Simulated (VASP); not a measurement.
# Al3Cu2 (P-3m1) in VASP: further runs, part 3 of 3

VASP 6.6.1. Earlier steps stand in the parts before.

**10. Equation of state, PBEsol**

Potentials or basis: VASP PAW PBE potentials, release 64 (Cu, Al).

This step only gathers the single runs of the series.

What came out:

| Property | Result |
| --- | --- |
| Equilibrium volume | 14.55 Å³/atom |
| Bulk modulus at fixed shape and positions | 111 GPa |
| Pressure derivative of the bulk modulus | 4.7 |

Energy against volume, from the lowest point:
```
volume (Å³/atom)  energy (meV/atom)
          13.611              23.77
          13.901              10.86
          14.190               3.12
          14.480               0.00
          14.769               1.00
          15.059               5.68
          15.349              13.64
```

Caveat: the cell was scaled at fixed shape and fractional positions, which overstates the stiffness of a crystal with free parameters, most of all of layers and chains; the PAW data sets were made with another functional, which shifts forces and pressure a little.

**11. Single point, PBE**

Contents of INCAR:

```
SYSTEM = Al3Cu2
PREC = Accurate
ENCUT = 520
EDIFF = 1E-7
ISMEAR = -1
SIGMA = 0.05
LREAL = .FALSE.
LASPH = .TRUE.
NELM = 80
ALGO = Normal
ISIF = 2
LWAVE = .FALSE.
LCHARG = .TRUE.
GGA = PE
LELF = .TRUE.
LVHAR = .TRUE.
NBANDS = 24
```

Contents of KPOINTS:

```
Automatic mesh
0
G
  8 8 6
  0 0 0
```

Contents of POSCAR:

```
Al3Cu2
1.0
    4.0919516368      0.0000000000      0.0000000000
   -2.0459758184      3.5437340685      0.0000000000
    0.0000000000      0.0000000000      4.9927787000
Cu Al
2 3
Direct
    0.6666666667      0.3333333333      0.1604878700
    0.3333333333      0.6666666667      0.8395121300
    0.6666666667      0.3333333333      0.6500746500
    0.3333333333      0.6666666667      0.3499253500
    0.0000000000      0.0000000000      0.0000000000
```

Launch:

```sh
> cat potpaw_PBE.64/Cu/POTCAR potpaw_PBE.64/Al/POTCAR > POTCAR
> mpirun -np 1 vasp_std > vasp.out
```

It took 43 s on 1 thread of Intel Xeon 6975P-C (Granite Rapids), shared host; peak memory 0.22 GiB.

The run converged. Its results:

```
Free energy            : -19.4523 eV
Pressure               : 4.0 GPa
Largest force          : 0.102 eV/Å
Band gap on the k mesh : none (metal or under the smearing width)
```

Forces on the atoms (eV/Å):
```
Cu   0.000  0.000 -0.004
Cu   0.000  0.000  0.004
Al   0.000  0.000 -0.102
Al   0.000  0.000  0.102
Al   0.000  0.000  0.000
```

Stress tensor (GPa, compression positive):
```
4.11 0.00 0.00
0.00 4.11 0.00
0.00 0.00 3.91
```

Levels at points of the mesh, in eV from the Fermi level:
```tsv
k point	band 11	band 12	band 13	band 14	band 15	band 16	band 17	band 18	band 19	band 20
(0.00, 0.00, 0.00)	-4.10	-3.65	-3.59	-0.14	-0.14	1.37	1.37	2.58	2.94	5.37
(0.50, 0.00, 0.00)	-4.25	-4.06	-3.01	-2.97	-2.53	-0.77	-0.07	0.44	3.02	3.84
(0.00, 0.00, 0.50)	-4.14	-4.14	1.23	1.23	1.39	1.39	1.84	2.44	2.44	2.46
(0.50, 0.00, 0.50)	-4.27	-4.17	-4.09	-3.49	-1.72	-0.15	0.80	0.98	5.17	5.33
```

**12. Single point, PBE (atoms moved at random, drawn with an rms of 0.05 Å)**

Contents of INCAR:

```
PREC = Accurate
ENCUT = 520
EDIFF = 1E-7
ISMEAR = -1
SIGMA = 0.05
LREAL = False
LASPH = True
NELM = 60
ALGO = Normal
ISIF = 2
LWAVE = False
LCHARG = False
GGA = PE
NBANDS = 24
```

Contents of KPOINTS:

```
Automatic mesh
0
Gamma
  8 8 6
```

Contents of POSCAR:

```
Al3Cu2
1.0
    4.0919516368      0.0000000000      0.0000000000
   -2.0459758184      3.5437340685      0.0000000000
    0.0000000000      0.0000000000      4.9927787000
Cu Al
2 3
Direct
    0.6697860000      0.3318200000      0.1676770000
    0.3286120000      0.6635430000      0.8410520000
    0.6599730000      0.3228990000      0.6548700000
    0.3422280000      0.6633170000      0.3503880000
    0.0181260000      0.0049460000     -0.0002010000
```

Potentials or basis: VASP PAW PBE potentials, release 64 (Cu, Al).

Launch:

```sh
> cat potpaw_PBE.64/Cu/POTCAR potpaw_PBE.64/Al/POTCAR > POTCAR
> mpirun -np 1 vasp_std > vasp.out
```

It took 3 min on 1 thread of Intel Xeon 6975P-C (Granite Rapids), shared host; peak memory 0.39 GiB.

Results (log left out):

```
Free energy            : -19.4224 eV
Pressure               : 4.3 GPa
Largest force          : 0.599 eV/Å
Band gap on the k mesh : none (metal or under the smearing width)
```

Forces in eV/Å, atoms in the order of the input:
```
Cu   0.274  0.081 -0.129
Cu   0.256  0.003 -0.014
Al   0.121  0.155 -0.128
Al  -0.112  0.013  0.197
Al  -0.539 -0.252  0.074
```

Stress tensor (GPa, compression positive):
```
 4.14 -0.51 -0.06
-0.51  4.56 -0.01
-0.06 -0.01  4.27
```

Levels at points of the mesh, in eV from the Fermi level:
| k point | band 14 | band 15 | band 16 | band 17 | band 18 | band 19 |
| --- | --- | --- | --- | --- | --- | --- |
| (0.00, 0.00, 0.00) | -0.16 | -0.10 | 1.36 | 1.39 | 2.58 | 2.93 |
| (0.50, 0.00, 0.00) | -2.96 | -2.50 | -0.77 | -0.04 | 0.45 | 2.98 |
| (0.00, 0.50, 0.00) | -2.96 | -2.50 | -0.80 | -0.05 | 0.45 | 2.98 |
| (0.50, 0.50, 0.00) | -2.96 | -2.49 | -0.81 | -0.06 | 0.45 | 2.98 |
| (0.00, 0.00, 0.50) | 1.27 | 1.39 | 1.43 | 1.86 | 2.43 | 2.47 |
| (0.50, 0.00, 0.50) | -3.49 | -1.72 | -0.16 | 0.81 | 0.96 | 5.20 |
| (0.00, 0.50, 0.50) | -3.50 | -1.71 | -0.14 | 0.82 | 0.97 | 5.21 |
| (0.50, 0.50, 0.50) | -3.50 | -1.71 | -0.14 | 0.82 | 0.97 | 5.20 |

**13. Equation of state, PBE, 13.61 Å³/atom (volume scaled by 0.94)**

Contents of INCAR:

```
SYSTEM = Al3Cu2
PREC = Accurate
ENCUT = 520
EDIFF = 1E-7
ISMEAR = -1
SIGMA = 0.05
LREAL = .FALSE.
LASPH = .TRUE.
NELM = 100
ALGO = Normal
ISIF = 2
LWAVE = .FALSE.
LCHARG = .FALSE.
GGA = PE
NBANDS = 24
```

Contents of KPOINTS:

```
Automatic mesh
0
G
  8 8 6
  0 0 0
```

Contents of POSCAR:

```
Al3Cu2
1.0
    4.0084189809      0.0000000000      0.0000000000
   -2.0042094905      3.4713926665      0.0000000000
    0.0000000000      0.0000000000      4.8908566584
Cu Al
2 3
Direct
    0.6666666667      0.3333333333      0.1604878700
    0.3333333333      0.6666666667      0.8395121300
    0.6666666667      0.3333333333      0.6500746500
    0.3333333333      0.6666666667      0.3499253500
    0.0000000000      0.0000000000      0.0000000000
```

Launch:

```sh
> cat potpaw_PBE.64/Cu/POTCAR potpaw_PBE.64/Al/POTCAR > POTCAR
> mpirun -np 1 vasp_std > vasp.out
```

Wall time 41 s (1 thread of Intel Xeon 6975P-C (Granite Rapids), shared host); peak memory 0.21 GiB.

Results (log left out):

```yaml
Free_energy: -19.2319 eV
Pressure: 12.6 GPa
Largest_force: 0.154 eV/Å
Band_gap_on_the_k_mesh: none (metal or under the smearing width)
```

**14. Equation of state, PBE, 13.90 Å³/atom (volume scaled by 0.96)**

Contents of INCAR:

```
ALGO     = Normal         # electronic algorithm
EDIFF    = 1E-7           # SCF threshold, eV
ENCUT    = 520            # plane-wave cutoff, eV
GGA      = PE             # functional
ISIF     = 2              # what is computed and relaxed
ISMEAR   = -1             # smearing method
LASPH    = T              # aspherical terms in the spheres
LCHARG   = F              # write CHGCAR
LREAL    = F              # projectors in reciprocal space
LWAVE    = F              # write WAVECAR
NBANDS   = 24             # bands
NELM     = 100            # most SCF steps
PREC     = Accurate       # precision mode
SIGMA    = 0.05           # smearing width, eV
```

Contents of KPOINTS:

```
k-points
0
Gamma
  8 8 6
```

POSCAR: that of step 13 with these lines changed.

```diff
@@ -2,5 +2,5 @@
 1.0
-    4.0084189809      0.0000000000      0.0000000000
-   -2.0042094905      3.4713926665      0.0000000000
-    0.0000000000      0.0000000000      4.8908566584
+    4.0366482137      0.0000000000      0.0000000000
+   -2.0183241069      3.4958398992      0.0000000000
+    0.0000000000      0.0000000000      4.9253004458
 Cu Al
```

Launch:

```sh
> cat potpaw_PBE.64/Cu/POTCAR potpaw_PBE.64/Al/POTCAR > POTCAR
> mpirun -np 1 vasp_std > vasp.out
```

Wall time 43 s (1 thread of Intel Xeon 6975P-C (Granite Rapids), shared host); peak memory 0.22 GiB.

The run converged. Its results:

| Item | Value |
| --- | --- |
| Free energy | -19.3314 eV |
| Pressure | 9.4 GPa |
| Largest force | 0.135 eV/Å |
| Band gap on the k mesh | none (metal or under the smearing width) |

**15. Equation of state, PBE, 14.19 Å³/atom (volume scaled by 0.98)**

Contents of INCAR:

```
PREC = Accurate
ENCUT = 520
EDIFF = 1E-7
ISMEAR = -1
SIGMA = 0.05
LREAL = False
LASPH = True
NELM = 80
ALGO = Normal
ISIF = 2
LWAVE = False
LCHARG = False
GGA = PE
NBANDS = 24
```

Contents of KPOINTS:

```
Automatic mesh
0
Gamma
  8 8 6
```

POSCAR: that of step 14 with these lines changed.

```diff
@@ -2,5 +2,5 @@
 1.0
-    4.0366482137      0.0000000000      0.0000000000
-   -2.0183241069      3.4958398992      0.0000000000
-    0.0000000000      0.0000000000      4.9253004458
+    4.0644880466      0.0000000000      0.0000000000
+   -2.0322440233      3.5199499017      0.0000000000
+    0.0000000000      0.0000000000      4.9592691085
 Cu Al
```

Potentials or basis: VASP PAW PBE potentials, release 64 (Cu, Al).

Launch:

```sh
> cat potpaw_PBE.64/Cu/POTCAR potpaw_PBE.64/Al/POTCAR > POTCAR
> mpirun -np 1 vasp_std > vasp.out
```

Wall time 42 s (1 thread of Intel Xeon 6975P-C (Granite Rapids), shared host); peak memory 0.21 GiB.

Results (log left out):

```yaml
Free_energy: -19.4040 eV
Pressure: 6.6 GPa
Largest_force: 0.118 eV/Å
Band_gap_on_the_k_mesh: none (metal or under the smearing width)
```

**16. Equation of state, PBE, 14.77 Å³/atom (volume scaled by 1.02)**

Contents of INCAR:

```
SYSTEM = Al3Cu2
PREC = Accurate
ENCUT = 520
EDIFF = 1E-7
ISMEAR = -1
SIGMA = 0.05
LREAL = .FALSE.
LASPH = .TRUE.
NELM = 60
ALGO = Normal
ISIF = 2
LWAVE = .FALSE.
LCHARG = .FALSE.
GGA = PE
NBANDS = 24
```

Contents of KPOINTS:

```
Automatic mesh
0
G
  8 8 6
  0 0 0
```

POSCAR: that of step 15 with these lines changed.

```diff
@@ -2,5 +2,5 @@
 1.0
-    4.0644880466      0.0000000000      0.0000000000
-   -2.0322440233      3.5199499017      0.0000000000
-    0.0000000000      0.0000000000      4.9592691085
+    4.1190514440      0.0000000000      0.0000000000
+   -2.0595257220      3.5672031900      0.0000000000
+    0.0000000000      0.0000000000      5.0258444232
 Cu Al
```

Launch:

```sh
> cat potpaw_PBE.64/Cu/POTCAR potpaw_PBE.64/Al/POTCAR > POTCAR
> mpirun -np 1 vasp_std > vasp.out
```

It took 42 s on 1 thread of Intel Xeon 6975P-C (Granite Rapids), shared host; peak memory 0.22 GiB.

The run converged. Its results:

```
Free energy            : -19.4791 eV
Pressure               : 1.8 GPa
Largest force          : 0.088 eV/Å
Band gap on the k mesh : none (metal or under the smearing width)
```

**17. Equation of state, PBE, 15.06 Å³/atom (volume scaled by 1.04)**

Contents of INCAR:

```
  PREC = Accurate
  ENCUT = 520
  EDIFF = 1E-7
  ISMEAR = -1
  SIGMA = 0.05
  LREAL = F
  LASPH = T
  NELM = 100
  ALGO = Normal
  ISIF = 2
  LWAVE = F
  LCHARG = F
  GGA = PE
  NBANDS = 24
```

Contents of KPOINTS:

```
regular mesh
0
Gamma
  8 8 6
```

POSCAR: that of step 16 with these lines changed.

```diff
@@ -2,5 +2,5 @@
 1.0
-    4.1190514440      0.0000000000      0.0000000000
-   -2.0595257220      3.5672031900      0.0000000000
-    0.0000000000      0.0000000000      5.0258444232
+    4.1457992808      0.0000000000      0.0000000000
+   -2.0728996404      3.5903674961      0.0000000000
+    0.0000000000      0.0000000000      5.0584806911
 Cu Al
```

Launch:

```sh
> cat potpaw_PBE.64/Cu/POTCAR potpaw_PBE.64/Al/POTCAR > POTCAR
> mpirun -np 1 vasp_std > vasp.out
```

Wall time 39 s (1 thread of Intel Xeon 6975P-C (Granite Rapids), shared host); peak memory 0.23 GiB.

It converged, with:

```yaml
Free_energy: -19.4864 eV
Pressure: -0.2 GPa
Largest_force: 0.075 eV/Å
Band_gap_on_the_k_mesh: none (metal or under the smearing width)
```

**18. Equation of state, PBE, 15.35 Å³/atom (volume scaled by 1.06)**

Contents of INCAR:

```
PREC = Accurate ; ENCUT = 520
EDIFF = 1E-7 ; ISMEAR = -1
SIGMA = 0.05 ; LREAL = F
LASPH = T ; NELM = 100
ALGO = Normal ; ISIF = 2
LWAVE = F ; LCHARG = F
GGA = PE ; NBANDS = 24
```

Contents of KPOINTS:

```
Automatic mesh
0
Gamma
  8 8 6
```

POSCAR: that of step 17 with these lines changed.

```diff
@@ -2,5 +2,5 @@
 1.0
-    4.1457992808      0.0000000000      0.0000000000
-   -2.0728996404      3.5903674961      0.0000000000
-    0.0000000000      0.0000000000      5.0584806911
+    4.1722063576      0.0000000000      0.0000000000
+   -2.0861031788      3.6132366955      0.0000000000
+    0.0000000000      0.0000000000      5.0907011820
 Cu Al
```

Potentials or basis: VASP PAW PBE potentials, release 64 (Cu, Al).

Launch:

```sh
> cat potpaw_PBE.64/Cu/POTCAR potpaw_PBE.64/Al/POTCAR > POTCAR
> mpirun -np 1 vasp_std > vasp.out
```

Wall time 38 s (1 thread of Intel Xeon 6975P-C (Granite Rapids), shared host); peak memory 0.23 GiB.

The run converged. Its results:

```yaml
Free_energy: -19.4765 eV
Pressure: -2.0 GPa
Largest_force: 0.062 eV/Å
Band_gap_on_the_k_mesh: none (metal or under the smearing width)
```

**19. Equation of state, PBE**

No new run: the results of the series are fitted here.

What came out:

| Quantity | Value |
| --- | --- |
| Equilibrium volume | 15.03 Å³/atom |
| Bulk modulus at fixed shape and positions | 100 GPa |
| Pressure derivative of the bulk modulus | 4.7 |

Energy against volume, from the lowest point:
| volume (Å³/atom) | energy (meV/atom) |
| --- | --- |
| 13.611 | 50.90 |
| 13.901 | 30.99 |
| 14.190 | 16.48 |
| 14.480 | 6.81 |
| 14.769 | 1.47 |
| 15.059 | 0.00 |
| 15.349 | 1.99 |

Caveat: the cell was scaled at fixed shape and fractional positions, which overstates the stiffness of a crystal with free parameters, most of all of layers and chains.

**20. Overview**

| task | level | cell | ladder | gap on the mesh (eV) | pressure (GPa) | V0 of scaled cells (Å³/atom) | B0 (GPa) | largest force (eV/Å) |
| --- | --- | --- | --- | --- | --- | --- | --- | --- |
| single point | PBEsol | as given | free | none | 0.5 | - | - | 0.06 |
| single point | PBEsol | atoms moved at random, drawn with an rms of 0.05 Å | free | none | 0.8 | - | - | 0.58 |
| equation of state | PBEsol | as given | free | - | - | 14.55 | 111 | - |
| single point | PBE | as given | - | none | 4.0 | - | - | 0.10 |
| single point | PBE | atoms moved at random, drawn with an rms of 0.05 Å | - | none | 4.3 | - | - | 0.60 |
| equation of state | PBE | as given | - | - | - | 15.03 | 100 | - |

Alike in all rows: potentials or basis VASP PAW PBE potentials, release 64 (Cu, Al); no spin polarisation; k mesh 8 × 8 × 6; cutoff (eV) 520; smearing fermi-dirac 0.05 eV.

Caveats: the PAW data sets were made with another functional, which shifts forces and pressure a little (some runs); the cell was scaled at fixed shape and fractional positions, which overstates the stiffness of a crystal with free parameters, most of all of layers and chains (some runs).

Total energies depend on the potentials used, so only differences within one code and one set of settings carry meaning.
